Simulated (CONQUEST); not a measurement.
# GeMo3 (Pm-3n) in CONQUEST: reference runs

Reference runs on GeMo3: the cell as given.

Program: CONQUEST 1.3. These are calculated values, not measurements. Logs are shortened: lines on timing, memory, paths and dates and some standing lists are left out, and cuts for length are marked.

## (1) The structure

It takes space group Pm-3n (No. 223, cubic). The conventional cell has a = 4.940 Å, b = 4.940 Å, c = 4.940 Å, α = 90.00°, β = 90.00°, γ = 90.00°. Mo (site symmetry -4m2) is surrounded by 2 Mo at 2.47 Å and 4 Ge at 2.76 Å. Ge (site symmetry m-3) is surrounded by 12 Mo at 2.76 Å.

The cell comes from a database or a generator and needn't be the stable form of this composition.

## (2) Single point, PBEsol

Input file Conquest_input:

```
IO.Title GeMo3
IO.Coordinates coords.dat
IO.FractionalAtomicCoords T
IO.Iprint 2
IO.Iprint_init 1
General.NumberOfSpecies 2
General.PseudopotentialType hamann
AtomMove.TypeOfRun static
AtomMove.FullStress T
Grid.GridCutoff 120
DM.SolutionMethod diagon
Diag.MPMesh T
Diag.GammaCentred T
Diag.MPMeshX 6
Diag.MPMeshY 6
Diag.MPMeshZ 6
Diag.kT 0.00183747
minE.SCTolerance 1e-6
SC.MaxIters 100
IO.AtomChargeOutput T
IO.DumpChargeDensity T
IO.DumpESPot T
%block ChemicalSpeciesLabel
1 95.940 Mo
2 72.610 Ge
%endblock
```

Input file coords.dat:

```
    9.3351800649     0.0000000000     0.0000000000
    0.0000000000     9.3351800649     0.0000000000
    0.0000000000     0.0000000000     9.3351800649
8
  0.0000000000   0.2500000000   0.5000000000 1 T T T
  0.0000000000   0.7500000000   0.5000000000 1 T T T
  0.7500000000   0.5000000000   0.0000000000 1 T T T
  0.2500000000   0.5000000000   0.0000000000 1 T T T
  0.5000000000   0.0000000000   0.2500000000 1 T T T
  0.5000000000   0.0000000000   0.7500000000 1 T T T
  0.5000000000   0.5000000000   0.5000000000 2 T T T
  0.0000000000   0.0000000000   0.0000000000 2 T T T
```

Potentials or basis: PseudoDojo NC PBEsol, DZP, grid cutoff 120 Ha.

On the command line:

```console
OMP_NUM_THREADS=1 Conquest
```

What it wrote:

```text
Simulation cell dimensions:     9.3352 a0 x     9.3352 a0 x     9.3352 a0

      Atomic coordinates (a0)
         Atom         X         Y         Z  Species
            1    0.0000    2.3338    4.6676        1
            2    0.0000    7.0014    4.6676        1
            3    7.0014    4.6676    0.0000        1
            4    2.3338    4.6676    0.0000        1
            5    4.6676    0.0000    2.3338        1
            6    4.6676    0.0000    7.0014        1
            7    4.6676    4.6676    4.6676        2
            8    0.0000    0.0000    0.0000        2

         Monkhorst-Pack mesh:   6 x   6 x   6 gamma-centred
        This calculation includes non-local pseudopotentials,
         with a maximum core radius of      7.91802317

    Job title: GeMo3
    Job to be run: static calculation

[... 5 lines left out ...]
      Using Fermi-Dirac smearing

    Integration grid size:     48 x   48 x   48

    Integration grid spacing:  0.194 a0 x 0.194 a0 x 0.194 a0

    Number of species:  2
    --------------------------------------------------------
    |   #  mass (au)  Charge (e)  SF Rad (a0)  NSF  Label  |
    --------------------------------------------------------
    |   1     95.940      14.000        8.168   19  Mo     |
    |   2     72.610      14.000        7.390   18  Ge     |
    --------------------------------------------------------
          SCF tolerance:                 0.00000100
          SCF iterations:               100

    LibXC version:  6. 2. 2
    Using the GGA functional Perdew, Burke & Ernzerhof SOL
    Using the GGA functional Perdew, Burke & Ernzerhof SOL

           radial cut-off to be used is taken to be max PAO cut-off radius for this species:    7.918023

           greatest ang. mom. for making density from PAOs:  2

           radial cut-off to be used is taken to be max PAO cut-off radius for this species:    7.094792

           greatest ang. mom. for making density from PAOs:  2
    Minimum blocs/proc is     1728. Maximum blocs/proc is     1728
    set_atom_dens: In set_atomic_density, electrons :     112.000000000000
 matrix_size & matrix_size_padH =          150         150

    Screened ion int: energy:    -473.118833848450 Ha

    new_SC_potl: Starting.  Tolerance:  0.10000E-05

    PulayMixSC: Starting Pulay mixing, A_up =  0.500 A_dn =  0.500
    PulayMixSC: Spin non-polarised calculation.
          Harris-Foulkes Energy            :      -600.145792769921627 Ha
          GroundState Energy (E-(1/2)TS)   :      -600.146522125588831 Ha
          Free Energy (E-TS)               :      -600.147251481256035 Ha
          DFT Total Energy                 :      -599.854451859899314 Ha
          Total number of electrons        :       112.000000000005656
    PulayMixSC: Pulay iteration     1 residual:              0.24714E-02
          Harris-Foulkes Energy            :      -600.007461080272037 Ha
          GroundState Energy (E-(1/2)TS)   :      -600.008205327455926 Ha
          Free Energy (E-TS)               :      -600.008949574639814 Ha
          DFT Total Energy                 :      -599.979208831636470 Ha
          Total number of electrons        :       112.000078260338142
    PulayMixSC: Pulay iteration     2 residual:              0.69740E-03
          Harris-Foulkes Energy            :      -599.995602814843778 Ha
          GroundState Energy (E-(1/2)TS)   :      -599.996339059882985 Ha
          Free Energy (E-TS)               :      -599.997075304922191 Ha
          DFT Total Energy                 :      -599.991578845443769 Ha
          Total number of electrons        :       112.000121256739774
    PulayMixSC: Pulay iteration     3 residual:              0.32864E-03
          Harris-Foulkes Energy            :      -599.993950701976701 Ha
          GroundState Energy (E-(1/2)TS)   :      -599.994671813394575 Ha
          Free Energy (E-TS)               :      -599.995392924812336 Ha
          DFT Total Energy                 :      -599.993797081239336 Ha
          Total number of electrons        :       112.000145475995083
    PulayMixSC: Pulay iteration     4 residual:              0.88900E-04
          Harris-Foulkes Energy            :      -599.993870218794086 Ha
          GroundState Energy (E-(1/2)TS)   :      -599.994591474885056 Ha
          Free Energy (E-TS)               :      -599.995312730975911 Ha
          DFT Total Energy                 :      -599.993869393532350 Ha
          Total number of electrons        :       112.000157188116972
    PulayMixSC: Pulay iteration     5 residual:              0.39657E-05
          Harris-Foulkes Energy            :      -599.993868822445847 Ha
          GroundState Energy (E-(1/2)TS)   :      -599.994590452577768 Ha
          Free Energy (E-TS)               :      -599.995312082709688 Ha
          DFT Total Energy                 :      -599.993868777879925 Ha
          Total number of electrons        :       112.000157295949862
    PulayMixSC: Pulay iteration     6 residual:              0.10913E-05
          Harris-Foulkes Energy            :      -599.993868949194393 Ha
          GroundState Energy (E-(1/2)TS)   :      -599.994590674918072 Ha
          Free Energy (E-TS)               :      -599.995312400641637 Ha
          DFT Total Energy                 :      -599.993868948913587 Ha
          Total number of electrons        :       112.000156351526712
    PulayMixSC: Pulay iteration     7 residual:              0.17495E-06
    PulayMixSC: Reached SCF tolerance of  0.17495E-06 after      7 iterations
      | Number of electrons      =       112.000156
      |* band energy as 2Tr[K.H] =      -121.031353265080782 Ha
      |  screened ion-ion energy =      -473.118833848449526 Ha
      |  Ha correction           =         5.752692638043445 Ha
      |  XC correction           =       -11.596374008846512 Ha
      | GS Energy as E-(1/2)TS   =      -599.994590674918072 Ha
      | Free Energy as E-TS      =      -599.995312400641637 Ha
      |* Harris-Foulkes energy   =      -599.993868949194393 Ha
      |* DFT total energy        =      -599.993868948913587 Ha
      |  estimated accuracy      =        -0.000000000280806 Ha

    force: Forces on atoms (Ha/a0)
    force:  Atom   X              Y              Z
    force:     1   0.0000000001  -0.0000000000  -0.0000000000
    force:     2   0.0000000001   0.0000000000  -0.0000000000
    force:     3  -0.0000000000  -0.0000000000   0.0000000000
    force:     4   0.0000000000  -0.0000000000   0.0000000000
    force:     5  -0.0000000001   0.0000000000   0.0000000000
    force:     6  -0.0000000001   0.0000000000  -0.0000000000
    force:     7  -0.0000000000  -0.0000000000  -0.0000000000
    force:     8   0.0000000000   0.0000000000   0.0000000000

    force: Maximum force :        0.00000000(Ha/a0) on atom         6 in x direction
    force: Force Residual:        0.00000000 Ha/a0
    force: Total stress:          1.00224013     0.00000000     0.00000000 GPa
                             0.00000000     1.00224013     0.00000000
                             0.00000000     0.00000000     1.00224013
    force: Average pressure:     -1.00224013 GPa

    force: Finished force
    get_E_and_F: Change in energy during last step of electronic optimisation: -0.12675E-06

    BIBLIOGRAPHY: Please consider citing the following references in the conquest.bib file

    CONQUEST:         Bowler2002pt, Miyazaki2004, Nakata2020
    Basis:            Bowler2019
    DM:               Bowler:2006xr
    Pseudopotentials: Hamann2013, Bowler2019
    XC references from LibXC:
```

It took 3.2 min on 1 thread of AMD EPYC 9R45 (Zen 5), shared host; peak memory 1.8 GiB.

Results:

- Free energy: -16326.7042 eV
- Pressure: -1.0 GPa
- Band gap on the k mesh: none (metal or under the smearing width)
- Mulliken charges: Mo +0.10; Ge -0.30 e

Caveat: Mulliken charges move with the basis; the basis of atomic orbitals isn't converged, which shifts pressures, moduli and gaps.
